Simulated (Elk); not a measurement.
# Ta (Im-3m) in Elk: a series of runs

One crystal, Ta, is run at these levels: LDA; tasks: equation of state.

Everything below comes from runs of Elk 11.2.3 (patched build). Logs are shortened: lines on timing, memory, paths and dates and some standing lists are left out, and cuts for length are marked.

**What was measured.**

“Refinement of the equation of state of tantalum”, 2004, arxiv:cond-mat/0403080 quotes, for a bulk crystal of Ta: bulk modulus 194 GPa.

The results are compared with them further down.

## Step 1: The crystal as given

It takes space group Im-3m (No. 229, cubic). The conventional cell has a = 3.303 Å, b = 3.303 Å, c = 3.303 Å, α = 90.00°, β = 90.00°, γ = 90.00°. Around Ta (site symmetry m-3m) lie 8 Ta at 2.86 Å.

## Step 2: Equation of state, LDA, 16.93 Å³/atom (volume scaled by 0.94)

Input file elk.in:

```
tasks
  0

xctype
  3

rgkmax
  10.0

gmaxvr
  20.0

lmaxapw
  10

lmaxo
  8

nrmtscf
  1.5

nxlo
  2

lorbcnd
  .true.

nempty
  8

epspot
  1e-06

epsengy
  1e-05

maxscl
  120

stype
  3

swidth
  0.001837466

tforce
  .true.

sppath
  './'

avec
  -3.05676608189 3.05676608189 3.05676608189
  3.05676608189 -3.05676608189 3.05676608189
  3.05676608189 3.05676608189 -3.05676608189

atoms
  1
  'Ta.in'
  1
  0.0000000000 0.0000000000 0.0000000000   0.000 0.000 0.000

ngridk
  11 11 11
```

Input file Ta.in:

```
 'Ta'                                       : spsymb
 'tantalum'                                 : spname
  -73.0000                                  : spzn
   329847.8435                              : spmass
  0.234082E-06    2.5300    44.8877    700    : rminsp, rmt, rmaxsp, nrmt
  21                                        : nstsp
   1   0   1   2.00000  T                   : nsp, lsp, ksp, occsp, spcore
   2   0   1   2.00000  T
   2   1   1   2.00000  T
   2   1   2   4.00000  T
   3   0   1   2.00000  T
   3   1   1   2.00000  T
   3   1   2   4.00000  T
   3   2   2   4.00000  T
   3   2   3   6.00000  T
   4   0   1   2.00000  T
   4   1   1   2.00000  T
   4   1   2   4.00000  T
   4   2   2   4.00000  T
   4   2   3   6.00000  T
   4   3   3   6.00000  F
   4   3   4   8.00000  F
   5   0   1   2.00000  F
   5   1   1   2.00000  F
   5   1   2   4.00000  F
   5   2   2   3.00000  F
   6   0   1   2.00000  F
   1                                        : apword
    0.1500   0  F                           : apwe0, apwdm, apwve
   0                                        : nlx
   7                                        : nlorb
   0   2                                    : lorbl, lorbord
    0.1500   0  F                           : lorbe0, lorbdm, lorbve
    0.1500   1  F
   1   2                                    : lorbl, lorbord
    0.1500   0  F                           : lorbe0, lorbdm, lorbve
    0.1500   1  F
   2   2                                    : lorbl, lorbord
    0.1500   0  F                           : lorbe0, lorbdm, lorbve
    0.1500   1  F
   3   2                                    : lorbl, lorbord
    0.1500   0  F                           : lorbe0, lorbdm, lorbve
    0.1500   1  F
   3   2                                    : lorbl, lorbord
    0.1500   0  F                           : lorbe0, lorbdm, lorbve
   -0.8655   0  T
   0   2                                    : lorbl, lorbord
    0.1500   0  F                           : lorbe0, lorbdm, lorbve
   -2.6690   0  T
   1   2                                    : lorbl, lorbord
    0.1500   0  F                           : lorbe0, lorbdm, lorbve
   -1.3498   0  T
```

Potentials or basis: APW+lo converged.

Launch:

```
$ OMP_NUM_THREADS=2 elk
```

INFO.OUT:

```text
┌─────────────────────────┐
│ Elk code version 11.2.3 │
└─────────────────────────┘

All units are atomic (Hartree, Bohr, etc.)

┌─────────────────────────────────────────────────┐
│ Ground-state run starting from atomic densities │
└─────────────────────────────────────────────────┘

Lattice vectors :
  -3.056766082       3.056766082       3.056766082
   3.056766082      -3.056766082       3.056766082
   3.056766082       3.056766082      -3.056766082

Reciprocal lattice vectors :
 -0.1961946629E-16   1.027750430       1.027750430
   1.027750430     -0.1961946629E-16   1.027750430
   1.027750430       1.027750430     -0.1961946629E-16

Unit cell volume      :    114.2474745
Brillouin zone volume :    2.171165836

Muffin-tin inner radius fraction :   0.1000000000E-01

Nuclei treated as point charges

Species : 1 (Ta)
 parameters loaded from : Ta.in
 name : tantalum
 nuclear charge    :   -73.00000000
 electronic charge :    73.00000000
 atomic mass :    329847.8435
 muffin-tin radius :    2.530000000
 number of radial points in muffin-tin :   1049
 inner part over the whole radius :   0.9954742359E-02
 number on inner part of muffin-tin    :    758
 approximate nuclear radius :   0.1005189763E-03
 number of mesh points to nuclear radius :    409
 atomic positions (lattice), magnetic fields (Cartesian) :
  1 :   0.00000000  0.00000000  0.00000000    0.00000000  0.00000000  0.00000000

Total number of atoms per unit cell :    1
Total muffin-tin volume :    67.83442887
 ratio of muffin-tin to unit cell volume :   0.5937499202

Spin treatment :
 spin-unpolarised

Number of Bravais lattice symmetries :   48
Number of crystal symmetries         :   48
Crystal has inversion symmetry
Real symmetric eigensolver will be used

k-point grid :     11    11    11
k-point offset :    0.000000000       0.000000000       0.000000000
k-point set is reduced with full crystal symmetry group
Total number of k-points :       56

Muffin-tin radius times maximum |G+k| :    10.00000000
 using average radius
Maximum |G+k| for APW functions       :    3.952569170
Maximum (1/2)|G+k|²                   :    7.811401522
Maximum |G| for potential and density :    20.00000000
Constant for pseudocharge density :   13
 order of it for each species :   20
 order of it for pair densities of each species (exact exchange by exxq0 0: 22) :   19
Radial integration step length :    1

G-vector grid sizes :     35    35    35
Number of G-vectors :    15587

Maximum angular momentum used for
 APW functions            :   10
 outer part of muffin-tin :    8
 inner part of muffin-tin :    2

Total nuclear charge    :   -73.00000000
Total core charge       :    46.00000000
Total valence charge    :    27.00000000
Total excess charge     :    0.000000000
Total electronic charge :    73.00000000

Effective Wigner radius, rₛ :   0.7202418949

Number of empty states         :      8
Total number of valence states :     22
Total number of core states    :     46

Conduction state local-orbitals added automatically
Third-order local-orbitals added for an l without core states : F
Total number of local-orbitals :    128

Exchange-correlation functional :      3     0     0
 Perdew-Wang/Ceperley-Alder, Phys. Rev. B 45, 13244 (1992)
 gradient requirement :    0
 local density approximation (LDA)

Smearing type :    3
[... 16 lines left out ...]

Energies :
 Fermi                       :     0.30402425480541
 sum of occupied eigenvalues :     -9552.3168628145
 electron kinetic            :      17521.171672597
 core electron kinetic       :      16935.796703028
 Coulomb                     :     -32830.381946586
 Coulomb potential           :     -26663.067402315
 nuclear-nuclear             :     -1586.1104949549
 electron-nuclear            :     -35858.810540181
 Madelung                    :     -19498.848245428
 xc potential                :     -410.42113309656
 exchange                    :     -300.59094784104
 correlation                 :     -7.5416580801686
 electron entropic           :    -0.19037796990508E-03
 total energy                :     -15617.343070288

Density of states at Fermi energy :    13.34506395
 (states/Hartree/unit cell)

Estimated indirect band gap :   0.8003054978E-02
 from k-point 3 to k-point 28
Estimated direct band gap   :   0.1328485706E-01
 at k-point 3

Charges :
 core                        :    46.00000000
 valence                     :    27.00000000
 interstitial                :    1.928690709
 muffin-tins (core leakage)
  species : 1 (Ta)
   atom 1                    :    71.07130929     (  0.5148317257E-06)
 total in muffin-tins        :    71.07130929
 total calculated charge     :    73.00009716
 total charge                :    73.00000000
 error                       :   0.9716071440E-04

┌─────────────────┐
│ Loop number : 2 │
└─────────────────┘

Energies :
 Fermi                       :     0.30572411483386
 sum of occupied eigenvalues :     -9552.3004085678
 electron kinetic            :      17521.225364368
 core electron kinetic       :      16935.775894695
 Coulomb                     :     -32830.531307721
 Coulomb potential           :     -26662.996636336
 nuclear-nuclear             :     -1586.1104949549
 electron-nuclear            :     -35859.181266426
 Madelung                    :     -19499.032989553
 xc potential                :     -410.52913660001
 exchange                    :     -300.59732720896
 correlation                 :     -7.5417741344239
 electron entropic           :    -0.19046611270477E-03
 total energy                :     -15617.445235162

Density of states at Fermi energy :    13.34336659
 (states/Hartree/unit cell)

Estimated indirect band gap :   0.8014816790E-02
 from k-point 3 to k-point 28
Estimated direct band gap   :   0.1330384296E-01
 at k-point 3

Charges :
 core                        :    46.00000000
 valence                     :    27.00000000
 interstitial                :    1.927530075
 muffin-tins (core leakage)
  species : 1 (Ta)
   atom 1                    :    71.07246993     (  0.5125904394E-06)
 total in muffin-tins        :    71.07246993
 total calculated charge     :    73.00009724
 total charge                :    73.00000000
 error                       :   0.9724382210E-04

RMS change in Kohn-Sham potential (target) :   0.7105558919E-01 (  0.1000000000E-05)
Absolute change in total energy (target)   :   0.1021648740     (  0.1000000000E-04)

[... 13 loops left out; their totals and residuals stand in TOTENERGY.OUT and RMSDVS.OUT ...]

┌──────────────────┐
│ Loop number : 16 │
└──────────────────┘

Energies :
 Fermi                       :     0.50280365657592
 sum of occupied eigenvalues :     -9542.2560105501
 electron kinetic            :      17526.949753614
 core electron kinetic       :      16936.852349165
 Coulomb                     :     -32835.482737171
 Coulomb potential           :     -26659.888203366
 nuclear-nuclear             :     -1586.1104949549
 electron-nuclear            :     -35872.426249478
 Madelung                    :     -19505.538635488
 xc potential                :     -409.31756079893
 exchange                    :     -300.82884800152
 correlation                 :     -7.5466202572157
 electron entropic           :    -0.26305031421321E-03
 total energy                :     -15616.908714866

Density of states at Fermi energy :    21.58947145
 (states/Hartree/unit cell)

Estimated indirect band gap :   0.2391033664E-02
 from k-point 34 to k-point 28
Estimated direct band gap   :   0.1448240009E-01
 at k-point 3

Charges :
 core                        :    46.00000000
 valence                     :    27.00000000
 interstitial                :    1.857580921
 muffin-tins (core leakage)
  species : 1 (Ta)
   atom 1                    :    71.14241908     (  0.4209035325E-06)
 total in muffin-tins        :    71.14241908
 total calculated charge     :    73.00010454
 total charge                :    73.00000000
 error                       :   0.1045416736E-03

RMS change in Kohn-Sham potential (target) :   0.7728911112E-08 (  0.1000000000E-05)
Absolute change in total energy (target)   :   0.7488546544E-05 (  0.1000000000E-04)

Convergence targets achieved

┌──────────────────┐
│ Loop number : 17 │
└──────────────────┘

Energies :
 Fermi                       :     0.50280365111514
 sum of occupied eigenvalues :     -9542.2560110119
 electron kinetic            :      17526.949753367
 core electron kinetic       :      16936.852348942
 Coulomb                     :     -32835.482737058
 Coulomb potential           :     -26659.888203281
 nuclear-nuclear             :     -1586.1104949549
 electron-nuclear            :     -35872.426249391
 Madelung                    :     -19505.538635417
 xc potential                :     -409.31756109813
 exchange                    :     -300.82884800116
 correlation                 :     -7.5466202572854
 electron entropic           :    -0.26305032094611E-03
 total energy                :     -15616.908714999

Density of states at Fermi energy :    21.58947225
 (states/Hartree/unit cell)

Estimated indirect band gap :   0.2391033254E-02
 from k-point 34 to k-point 28
Estimated direct band gap   :   0.1448240019E-01
 at k-point 3

Charges :
 core                        :    46.00000000
 valence                     :    27.00000000
 interstitial                :    1.857580918
 muffin-tins (core leakage)
  species : 1 (Ta)
   atom 1                    :    71.14241908     (  0.4209053444E-06)
 total in muffin-tins        :    71.14241908
 total calculated charge     :    73.00010454
 total charge                :    73.00000000
 error                       :   0.1045416739E-03

┌──────────────────────────────┐
│ Self-consistent loop stopped │
└──────────────────────────────┘

Wrote STATE.OUT

Forces :
 species :    1 (Ta)
  atom :    1
   Hellmann-Feynman          :     0.00000000    0.00000000   -0.00000000
   IBS                       :     0.00000000   -0.00000000    0.00000000
   total force               :     0.00000000    0.00000000    0.00000000
   total magnitude           :     0.00000000
```

It took 20 s on 2 threads of Arm Neoverse V1, shared host; peak memory 0.1 GiB.

What came out:

```
Free energy                          : -424957.7350 eV
Band gap on the k mesh               : none (metal or under the smearing width)
Density of states at the Fermi level : 0.79 states/eV per cell
```

## Step 3: Equation of state, LDA, 17.29 Å³/atom (volume scaled by 0.96)

Changes to elk.in since step 2:

```diff
@@ -52,5 +52,5 @@
 avec
-  -3.05676608189 3.05676608189 3.05676608189
-  3.05676608189 -3.05676608189 3.05676608189
-  3.05676608189 3.05676608189 -3.05676608189
+  -3.07829331278 3.07829331278 3.07829331278
+  3.07829331278 -3.07829331278 3.07829331278
+  3.07829331278 3.07829331278 -3.07829331278
```

Ta.in is that of step 2.

Potentials or basis: APW+lo converged.

Launch:

```
$ OMP_NUM_THREADS=2 elk
```

Run time: 20 s. Hardware: 2 threads of Arm Neoverse V1, shared host; peak memory 0.09 GiB.

Results (log left out):

```
Free energy                          : -424957.7377 eV
Band gap on the k mesh               : none (metal or under the smearing width)
Density of states at the Fermi level : 0.73 states/eV per cell
```

## Step 4: Equation of state, LDA, 17.65 Å³/atom (volume scaled by 0.98)

Changes to elk.in since step 3:

```diff
@@ -52,5 +52,5 @@
 avec
-  -3.07829331278 3.07829331278 3.07829331278
-  3.07829331278 -3.07829331278 3.07829331278
-  3.07829331278 3.07829331278 -3.07829331278
+  -3.09952359286 3.09952359286 3.09952359286
+  3.09952359286 -3.09952359286 3.09952359286
+  3.09952359286 3.09952359286 -3.09952359286
```

Ta.in is that of step 3.

Launch:

```
$ OMP_NUM_THREADS=2 elk
```

Run time: 20 s. Hardware: 2 threads of Arm Neoverse V1, shared host; peak memory 0.09 GiB.

It converged, with:

| Quantity | Value |
| --- | --- |
| Free energy | -424957.7300 eV |
| Band gap on the k mesh | none (metal or under the smearing width) |
| Density of states at the Fermi level | 0.72 states/eV per cell |

## Step 5: Equation of state, LDA, 18.01 Å³/atom

Changes to elk.in since step 4:

```diff
@@ -52,5 +52,5 @@
 avec
-  -3.09952359286 3.09952359286 3.09952359286
-  3.09952359286 -3.09952359286 3.09952359286
-  3.09952359286 3.09952359286 -3.09952359286
+  -3.12046695507 3.12046695507 3.12046695507
+  3.12046695507 -3.12046695507 3.12046695507
+  3.12046695507 3.12046695507 -3.12046695507
```

Ta.in is that of step 4.

Launch:

```
$ OMP_NUM_THREADS=2 elk
```

Run time: 20 s. Hardware: 2 threads of Arm Neoverse V1, shared host; peak memory 0.09 GiB.

The run converged. Its results:

| Quantity | Value |
| --- | --- |
| Free energy | -424957.7129 eV |
| Band gap on the k mesh | none (metal or under the smearing width) |
| Density of states at the Fermi level | 0.76 states/eV per cell |

## Step 6: Equation of state, LDA, 18.37 Å³/atom (volume scaled by 1.02)

Changes to elk.in since step 5:

```diff
@@ -52,5 +52,5 @@
 avec
-  -3.12046695507 3.12046695507 3.12046695507
-  3.12046695507 -3.12046695507 3.12046695507
-  3.12046695507 3.12046695507 -3.12046695507
+  -3.14113290133 3.14113290133 3.14113290133
+  3.14113290133 -3.14113290133 3.14113290133
+  3.14113290133 3.14113290133 -3.14113290133
```

Ta.in is that of step 5.

Potentials or basis: APW+lo converged.

Launch:

```
$ OMP_NUM_THREADS=2 elk
```

It took 20 s on 2 threads of Arm Neoverse V1, shared host; peak memory 0.09 GiB.

The run converged. Its results:

| Property | Result |
| --- | --- |
| Free energy | -424957.6876 eV |
| Band gap on the k mesh | none (metal or under the smearing width) |
| Density of states at the Fermi level | 0.87 states/eV per cell |

## Step 7: Equation of state, LDA, 18.73 Å³/atom (volume scaled by 1.04)

Changes to elk.in since step 6:

```diff
@@ -52,5 +52,5 @@
 avec
-  -3.14113290133 3.14113290133 3.14113290133
-  3.14113290133 -3.14113290133 3.14113290133
-  3.14113290133 3.14113290133 -3.14113290133
+  -3.16153043977 3.16153043977 3.16153043977
+  3.16153043977 -3.16153043977 3.16153043977
+  3.16153043977 3.16153043977 -3.16153043977
```

Ta.in is that of step 6.

Launch:

```
$ OMP_NUM_THREADS=2 elk
```

Run time: 20 s. Hardware: 2 threads of Arm Neoverse V1, shared host; peak memory 0.1 GiB.

It converged, with:

| Property | Result |
| --- | --- |
| Free energy | -424957.6549 eV |
| Band gap on the k mesh | none (metal or under the smearing width) |
| Density of states at the Fermi level | 1.01 states/eV per cell |

## Step 8: Equation of state, LDA, 19.09 Å³/atom (volume scaled by 1.06)

Changes to elk.in since step 7:

```diff
@@ -52,5 +52,5 @@
 avec
-  -3.16153043977 3.16153043977 3.16153043977
-  3.16153043977 -3.16153043977 3.16153043977
-  3.16153043977 3.16153043977 -3.16153043977
+  -3.18166811932 3.18166811932 3.18166811932
+  3.18166811932 -3.18166811932 3.18166811932
+  3.18166811932 3.18166811932 -3.18166811932
```

Ta.in is that of step 7.

Launch:

```
$ OMP_NUM_THREADS=2 elk
```

It took 20 s on 2 threads of Arm Neoverse V1, shared host; peak memory 0.1 GiB.

It converged, with:

```
Free energy                          : -424957.6155 eV
Band gap on the k mesh               : none (metal or under the smearing width)
Density of states at the Fermi level : 1.16 states/eV per cell
```

## Step 9: Equation of state, LDA

Potentials or basis: APW+lo converged.

No new run: the results of the series are fitted here.

What came out:

```yaml
Equilibrium_volume: 17.20 Å³/atom
Bulk_modulus: 227 GPa
Pressure_derivative_of_the_bulk_modulus: 4.3
```

Energy against volume, from the lowest point:
```
volume (Å³/atom)  energy (meV/atom)
          16.930               2.69
          17.290               0.00
          17.650               7.74
          18.010              24.75
          18.371              50.07
          18.731              82.76
          19.091             122.20
```

## Step 10: Comparison with measurements

Step 9. A measured bulk modulus of Ta is 194 GPa (quoted in “Refinement of the equation of state of tantalum”, 2004, arxiv:cond-mat/0403080); the calculated 227 GPa misses it by +16.8 %. The fit is for a static lattice scaled at fixed shape and fixed fractional positions.
